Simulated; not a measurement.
# Sr2TiO4: the cost of one run

Computed with an electronic-structure code (DFT PBE+U, PAW, plane waves, scalar-relativistic; U − J = 3 eV on Ti d, unless a step's input says otherwise).

## 1. The starting structure

The structure is tetragonal, space group I4/mmm (No. 139). Conventional cell: a = 3.884 Å, b = 3.884 Å, c = 12.600 Å, α = 90.00°, β = 90.00°, γ = 90.00°. Sr (site symmetry 4mm) has 9 O at 2.56 to 2.75 Å as nearest neighbours. Ti (site symmetry 4/mmm) has 6 O at 1.92 to 1.94 Å as nearest neighbours. Around O (site symmetry mmm) lie 2 Ti at 1.94 Å and 4 Sr at 2.67 Å. O (site symmetry 4mm) has 1 Ti at 1.92 Å and 5 Sr at 2.56 to 2.75 Å as nearest neighbours.

Structure file:

```cif
data_structure
_symmetry_space_group_name_H-M 'I4/mmm'
_symmetry_Int_Tables_number 139
_cell_length_a 3.8840
_cell_length_b 3.8840
_cell_length_c 12.6000
_cell_angle_alpha 90.000
_cell_angle_beta 90.000
_cell_angle_gamma 90.000
_cell_volume 190.08
loop_
_atom_site_label
_atom_site_type_symbol
_atom_site_symmetry_multiplicity
_atom_site_Wyckoff_symbol
_atom_site_fract_x
_atom_site_fract_y
_atom_site_fract_z
_atom_site_occupancy
Sr1 Sr 4 e 0.00000 0.00000 0.35500 1
Ti1 Ti 2 a 0.00000 0.00000 0.00000 1
O1 O 4 c 0.00000 0.50000 0.00000 1
O2 O 4 e 0.00000 0.00000 0.15200 1
```

In tables a label like O7 counts atoms in the order of input.yaml; a structure file may count by element.

Planned first: usual moment, plain SCF; no spin polarisation; spin on, no moments given (the program may seed its own), plain SCF. Further starts follow from what these give.

A plain SCF has the search for lower states switched off and ends at the first converged state. Ends within 0.2 meV/atom and 0.1 μB count as one state.

The total moment includes the space between the atomic spheres.

## 2. Usual moment, plain SCF

Input file input.yaml:

```yaml
crystal:
  lattice:
    - [-1.942, 1.942, 6.3]
    - [1.942, -1.942, 6.3]
    - [1.942, 1.942, -6.3]
  atoms:
    - { symbol: Sr, position: [0.355, 0.355, 0.0] }
    - { symbol: Sr, position: [0.645, 0.645, 0.0] }
    - { symbol: Ti, position: [0.0, 0.0, 0.0], spin: 1.0 }
    - { symbol: O, position: [0.5, 0.0, 0.5] }
    - { symbol: O, position: [0.0, 0.5, 0.5] }
    - { symbol: O, position: [0.152, 0.152, 0.0] }
    - { symbol: O, position: [0.848, 0.848, 0.0] }
magnetization:
  spin_polarized: true
hamiltonian:
  xc: pbe
  pseudopotentials: { kind: paw }
  hubbard: { sites: [{ species: Ti, l: d, u_eff: 3.0 }] }
basis:
  ecutwfc: 420
kpoints:
  mp_grid: { grid: [5, 5, 7] }
scf:
  occupations: { method: gaussian, width: 0.03 }
  lower_state_search: "off"
output:
  forces: true
  stress: true
```

Command:

```console
$ dft run input.yaml --threads 2 --pin off --max-ram 5120MiB --backend cpu --events-out ev --progress --plain --runs-dir out
```

**Question.** How long does this run take on 2 threads of an Arm CPU, shared host, and how much memory does it need?

About 22 s, with a peak of 0.67 GiB.
